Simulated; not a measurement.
Runs of the program on SiO2. It takes space group Ima2 (No. 46, orthorhombic). Conventional cell: a = 10.217 Å, b = 7.958 Å, c = 4.957 Å, α = 90.00°, β = 90.00°, γ = 90.00°. Si (site symmetry 1) has 4 O at 1.61 to 1.62 Å as nearest neighbours. O (site symmetry 2) has 2 Si at 1.61 Å as nearest neighbours. O (site symmetry m) is surrounded by 2 Si at 1.62 Å. O (site symmetry 1) is surrounded by 2 Si at 1.62 Å.

| level | cutoff (eV) | gap on the mesh (eV) | pressure (GPa) | relaxed volume (Å³/atom) |
| --- | --- | --- | --- | --- |
| revPBE | 420 | 5.69 | 0.0 | 18.71 |
| LDA | 420 | 5.68 | 0.0 | 17.70 |
| r2SCAN | 500 | (a) | 0.0 | 17.87 |
| PBE | 420 | 5.62 | 0.0 | (b) |
| PBEsol | 420 | 5.72 | 0.0 | 18.06 |
| BLYP | 420 | 5.62 | 0.0 | 18.89 |
| RPBE | 420 | 5.56 | 0.0 | 18.73 |

Alike in all rows: task relaxation of cell and atoms; potentials or basis built-in PAW; no spin polarisation; cell relaxed; k mesh 6 × 6 × 6; smearing fermi-dirac 0.05 eV.

Q: Estimate the missing entries.

A: (a) 6.45; (b) 18.40.

Caveats: the plane-wave basis is chosen anew once the cell has moved, so the energies of steps on either side of that aren't comparable; the PAW data sets come from PBE, with cores solved anew for the run's functional, which leaves a small shift of forces and pressure (some runs).

A k mesh can miss the band edges.

Wall times with 12 atoms in the input: RPBE cell relaxation, 2.4 min; PBE cell relaxation, 2.6 min; revPBE cell relaxation, 2.8 min; LDA cell relaxation, 2.8 min; PBEsol cell relaxation, 2.8 min; BLYP cell relaxation, 3.1 min; r2SCAN cell relaxation, 3.3 min. They ran on 4 threads of Arm Neoverse V2. Each time covers all that its run computed. The hosts were shared, and the program was a development build.
